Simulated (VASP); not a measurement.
# NdS (Fm-3m) in VASP: reference runs

Aim: a first look at NdS with PBE, on the cell as given.

Everything below comes from runs of VASP 6.6.1. Logs are shortened: lines on timing, memory, paths and dates and some standing lists are left out, and cuts for length are marked.

## Step 1: Starting point

It takes space group Fm-3m (No. 225, cubic). The conventional cell has a = 5.681 Å, b = 5.681 Å, c = 5.681 Å, α = 90.00°, β = 90.00°, γ = 90.00°. Nd (site symmetry m-3m) has 6 S at 2.84 Å as nearest neighbours. S (site symmetry m-3m) is surrounded by 6 Nd at 2.84 Å.

## Step 2: Single point, PBE, collinear spin, ferromagnetic start

Input file INCAR:

```
ALGO = Normal
EDIFF = 1E-7
ENCUT = 520
GGA = PE
ISIF = 2
ISMEAR = -1
ISPIN = 2
LASPH = True
LCHARG = False
LMAXMIX = 6
LORBIT = 11
LREAL = False
LWAVE = False
MAGMOM = 3 0
NBANDS = 21
NELM = 150
PREC = Accurate
SIGMA = 0.05
```

Input file KPOINTS:

```
k-points
0
Gamma
  8 8 8
```

Input file POSCAR:

```
NdS
1.0
    0.0000000000      2.8405000000      2.8405000000
    2.8405000000      0.0000000000      2.8405000000
    2.8405000000      2.8405000000      0.0000000000
Nd S
1 1
Direct
    0.0000000000      0.0000000000      0.0000000000
    0.5000000000      0.5000000000      0.5000000000
```

Potentials or basis: VASP PAW PBE potentials, release 64 (Nd, S).

Launch:

```sh
$ cat potpaw_PBE.64/Nd/POTCAR potpaw_PBE.64/S/POTCAR > POTCAR
$ mpirun -np 1 vasp_std > vasp.out
```

OUTCAR:

```text
EDIFF = 1E-7
   ENCUT = 520
   GGA = PE
   ISIF = 2
   ISMEAR = -1
   ISPIN = 2
   LASPH = True
   LORBIT = 11
   LREAL = False
   NELM = 150
   PREC = Accurate

 ion  position               nearest neighbor table
   1  0.000  0.000  0.000-   2 2.84   2 2.84   2 2.84   2 2.84   2 2.84   2 2.84
   2  0.500  0.500  0.500-   1 2.84   1 2.84   1 2.84   1 2.84   1 2.84   1 2.84

  LATTYP: Found a face centered cubic cell.
 ALAT       =     5.6810000000

  Lattice vectors:

 A1 = (   0.0000000000,   2.8405000000,   2.8405000000)
 A2 = (   2.8405000000,   0.0000000000,   2.8405000000)
 A3 = (   2.8405000000,   2.8405000000,   0.0000000000)

Analysis of symmetry for initial positions (statically):
=====================================================================
 Subroutine PRICEL returns:
 Original cell was already a primitive cell.

 Routine SETGRP: Setting up the symmetry group for a
 face centered cubic supercell.

 Subroutine GETGRP returns: Found 48 space group operations
 (whereof 48 operations were pure point group operations)
 out of a pool of 48 trial point group operations.

The static configuration has the point symmetry O_h .

Analysis of symmetry for dynamics (positions and initial velocities):
=====================================================================
 Subroutine PRICEL returns:
 Original cell was already a primitive cell.

 Routine SETGRP: Setting up the symmetry group for a
 face centered cubic supercell.

 Subroutine GETGRP returns: Found 48 space group operations
 (whereof 48 operations were pure point group operations)
 out of a pool of 48 trial point group operations.

The dynamic configuration has the point symmetry O_h .

Analysis of structural, dynamic, and magnetic symmetry:
=====================================================================
 Subroutine PRICEL returns:
 Original cell was already a primitive cell.

 Routine SETGRP: Setting up the symmetry group for a
 face centered cubic supercell.

 Subroutine GETGRP returns: Found 48 space group operations
 (whereof 48 operations were pure point group operations)
 out of a pool of 48 trial point group operations.

The overall configuration has the point symmetry O_h .

 Subroutine INISYM returns: Found 48 space group operations
 (whereof 48 operations are pure point group operations),
 and found     1 'primitive' translations

----------------------------------------------------------------------------------------

                                     Primitive cell

  volume of cell :      45.8368

  direct lattice vectors                    reciprocal lattice vectors
     0.000000000  2.840500000  2.840500000    -0.176025348  0.176025348  0.176025348
     2.840500000  0.000000000  2.840500000     0.176025348 -0.176025348  0.176025348
     2.840500000  2.840500000  0.000000000     0.176025348  0.176025348 -0.176025348

  length of vectors
     4.017073624  4.017073624  4.017073624     0.304884846  0.304884846  0.304884846

  position of ions in fractional coordinates (direct lattice)
     0.000000000  0.000000000  0.000000000
     0.500000000  0.500000000  0.500000000

  ion indices of the primitive-cell ions
   primitive index   ion index
                 1           1
                 2           2

----------------------------------------------------------------------------------------

 KPOINTS: k-points

Automatic generation of k-mesh.
 Grid dimensions read from file:
 generate k-points for:    8    8    8

 Generating k-lattice:

  Cartesian coordinates                     Fractional coordinates (reciprocal lattice)
    -0.022003168  0.022003168  0.022003168     0.125000000  0.000000000  0.000000000
     0.022003168 -0.022003168  0.022003168     0.000000000  0.125000000  0.000000000
     0.022003168  0.022003168 -0.022003168     0.000000000  0.000000000  0.125000000

  Length of vectors
     0.038110606  0.038110606  0.038110606

  Shift w.r.t. Gamma in fractional coordinates (k-lattice)
     0.000000000  0.000000000  0.000000000

 Subroutine IBZKPT returns following result:
 ===========================================

 Found     29 irreducible k-points:

 Following reciprocal coordinates:
            Coordinates               Weight
  0.000000  0.000000  0.000000      1.000000
  0.125000  0.000000  0.000000      8.000000
  0.250000  0.000000  0.000000      8.000000
  0.375000  0.000000  0.000000      8.000000
  0.500000  0.000000  0.000000      4.000000
  0.125000  0.125000  0.000000      6.000000
[... 16 lines left out ...]
  0.500000  0.250000  0.125000     48.000000
 -0.375000  0.250000  0.125000     24.000000
 [... further k-points ...]
   k-points           NKPTS =     29   k-points in BZ     NKDIM =     29   number of bands    NBANDS=     21
   number of dos      NEDOS =    301   number of ions     NIONS =      2
   total plane-waves  NPLWV =  27000
   dimension x,y,z NGX =    30 NGY =   30 NGZ =   30
   dimension x,y,z NGXF=    60 NGYF=   60 NGZF=   60
   ions per type =               1   1
   NGX,Y,Z   is equivalent  to a cutoff of  12.42, 12.42, 12.42 a.u.
   NGXF,Y,Z  is equivalent  to a cutoff of  24.83, 24.83, 24.83 a.u.
 SYSTEM =  unknown system
   PREC   = accura    normal or accurate (medium, high low for compatibility)
   ISTART =      0    job   : 0-new  1-cont  2-samecut
   ICHARG =      2    charge: 1-file 2-atom 10-const
   ISPIN  =      2    spin polarized calculation?
   LNONCOLLINEAR =      F non collinear calculations
   LSORBIT =      F    spin-orbit coupling
   LASPH  =      T    aspherical Exc in radial PAW
   ENCUT  =  520.0 eV  38.22 Ry    6.18 a.u.   7.47  7.47  7.47*2*pi/ulx,y,z
   NELM   =    150;   NELMIN=  2; NELMDL= -5     # of ELM steps
   EDIFF  = 0.1E-06   stopping-criterion for ELM
   LREAL  =      F    real-space projection
   EDIFFG = 0.1E-05   stopping-criterion for IOM
   NSW    =      0    number of steps for IOM
   IBRION =     -1    ionic relax: 0-MD 1-quasi-New 2-CG
   NFREE  =      0    steps in history (QN), initial steepest desc. (CG)
   ISIF   =      2    stress and relaxation
   ISYM   =      2    0-nonsym 1-usesym 2-fastsym
   POTIM  = 0.5000    time-step for ionic-motion
   TEBEG  =    0.0;   TEEND  =   0.0 temperature during run
   PSTRESS=    0.0 pullay stress
   NELECT =      20.0000    total number of electrons
   NUPDOWN=      -1.0000    fix difference up-down
   EMIN   =  10.00;   EMAX   =-10.00  energy-range for DOS
   EFERMI =   0.00;   METHOD = LEGACY
   ISMEAR =    -1;   SIGMA  =   0.05  broadening in eV -4-tet -1-fermi 0-gaus
   EFERMI_NEDOS =   21; number of points for ismear=-14 and -15
   IALGO  =     38    algorithm
   IMIX   =      4    mixing-type and parameters
     AMIX     =   0.40;   BMIX     =  1.00
     AMIX_MAG =   1.60;   BMIX_MAG =  1.00
  volume/ion in A,a.u.               =      22.92       154.66
  Fermi-wavevector in a.u.,A,eV,Ry     =   1.241691  2.346455 20.977400  1.541795
  Thomas-Fermi vector in A             =   2.376077
   LORBIT       =     11    0 simple, 1 ext, 2 COOP (PROOUT), +10 PAW based schemes
   GGA     = PE    functional components
   LHFCALC =     F    Hartree Fock is set to
   AEXX    =    0.0000 exact exchange contribution
   IVDW    =     0    specifies the selected vdW correction
   LEPSILON=     F    determine dielectric tensor
   LRPA    =     F    only Hartree local field effects (RPA)
 spin polarized calculation
  energy-cutoff  :      520.00
  volume of cell :       45.84
 maximum number of plane-waves:      1254
 NGX is ok and might be reduce to    30
   NGX = 15   NGY = 15   NGZ = 15

 number of electron      20.0000009 magnetization       3.6141105

 Free energy of the ion-electron system (eV)
  ---------------------------------------------------
  ext. energy  EPLUGINS =         0.00000000
  ---------------------------------------------------
  free energy    TOTEN  =       -15.00381767 eV

  energy without entropy =      -14.98005237  energy(sigma->0) =      -14.99193502

 E-fermi :   6.7214     XC(G=0): -10.5008

 val. band max:        6.7193451341   @ k =   0.1250   0.0000   0.0000
 cond. band min:       6.7261845931   @ k =   0.5000   0.1250   0.0000
 fundamental gap:      0.0068394589
 Fermi energy:         6.7213955654

 spin component 1

 k-point     1 :       0.0000    0.0000    0.0000
  band No.  band energies     occupation
      1     -30.6675      1.00000
      2     -11.7524      1.00000
      3     -11.7524      1.00000
      4     -11.7524      1.00000
      5      -7.2773      1.00000
      6       3.6244      1.00000
[... 13 lines left out ...]
     20       8.1756      0.00000
     21       8.5150      0.00000
[... 529 lines left out ...]
 k-point    24 :      -0.3750    0.2500    0.1250
  band No.  band energies     occupation
      1     -30.6063      1.00000
      2     -12.5003      1.00000
      3     -11.9905      1.00000
      4     -11.8756      1.00000
      5      -6.1757      1.00000
      6       1.4149      1.00000
[... 13 lines left out ...]
     20      12.4532      0.00000
     21      13.6369      0.00000

 [... further k-points ...]

 spin component 2

 k-point     1 :       0.0000    0.0000    0.0000
  band No.  band energies     occupation
      1     -29.1363      1.00000
      2     -10.5822      1.00000
      3     -10.5822      1.00000
      4     -10.5822      1.00000
      5      -7.2398      1.00000
      6       3.7555      1.00000
[... 13 lines left out ...]
     20       9.5065      0.00000
     21       9.5065      0.00000
[... 529 lines left out ...]
 k-point    24 :      -0.3750    0.2500    0.1250
  band No.  band energies     occupation
      1     -29.0655      1.00000
      2     -11.4952      1.00000
      3     -10.8471      1.00000
      4     -10.7180      1.00000
      5      -6.0507      1.00000
      6       1.6417      1.00000
[... 13 lines left out ...]
     20      12.9958      0.00000
     21      14.2387      0.00000

 [... further k-points ...]

------------------------ aborting loop because EDIFF is reached ----------------------------------------

  FORCE on cell =-STRESS in cart. coord.  units (eV):
  Direction    XX          YY          ZZ          XY          YZ          ZX
  --------------------------------------------------------------------------------------
  -------------------------------------------------------------------------------------
  Total        1.2001609      1.2001609      1.2001609      0.0000000     -0.0000000      0.0000000
  in kB       41.9503579     41.9503579     41.9503579      0.0000000     -0.0000000      0.0000000
  external PRESSURE =      41.9503579 kB  Pullay stress =       0.0000000 kB

 VOLUME and BASIS-vectors are now :
 -----------------------------------------------------------------------------
  energy-cutoff  :      520.00
  volume of cell :       45.84
      direct lattice vectors                 reciprocal lattice vectors
     0.000000000  2.840500000  2.840500000    -0.176025348  0.176025348  0.176025348
     2.840500000  0.000000000  2.840500000     0.176025348 -0.176025348  0.176025348
     2.840500000  2.840500000  0.000000000     0.176025348  0.176025348 -0.176025348

 POSITION                                       TOTAL-FORCE (eV/Angst)
 -----------------------------------------------------------------------------------
      0.00000      0.00000      0.00000         0.000000      0.000000     -0.000000
      2.84050      2.84050      2.84050        -0.000000     -0.000000      0.000000
 -----------------------------------------------------------------------------------
    total drift:                               -0.000000      0.000000      0.000000

  FREE ENERGIE OF THE ION-ELECTRON SYSTEM (eV)
  ---------------------------------------------------
  free  energy   TOTEN  =       -15.0038176699 eV

  energy  without entropy=      -14.9800523744  energy(sigma->0) =      -14.99193502

 total charge

# of ion       s       p       d       f       tot
--------------------------------------------------
    1        1.980   5.459   0.492   3.301  11.232
    2        1.322   2.461   0.000   0.000   3.783
--------------------------------------------------
tot          3.302   7.920   0.492   3.301  15.015

 magnetization (x)

# of ion       s       p       d       f       tot
--------------------------------------------------
    1       -0.015  -0.121   0.092   3.214   3.170
    2       -0.006  -0.051   0.000   0.000  -0.058
--------------------------------------------------
tot         -0.021  -0.172   0.092   3.214   3.112
```

Run time: 95 s. Hardware: 1 thread of Intel Xeon Platinum 8488C (Sapphire Rapids), shared host; peak memory 0.21 GiB.

What came out:

```
Free energy                                           : -15.0038 eV
Pressure                                              : 4.2 GPa
Band gap on the k mesh                                : none (metal or under the smearing width)
Net moment                                            : 3.61 μB per cell
Site moments                                          : Nd +3.17; S -0.06 μB
Valence electrons inside the program's atomic spheres : Nd 11.23; S 3.78
```

Caveat: the magnetic or orbital state may not be the lowest; spin-orbit coupling is left out, which moves the levels of the heavy elements; without U or exact exchange the f levels are misplaced, which can shift volumes. The state reached can hang on the start; a lower one may exist.
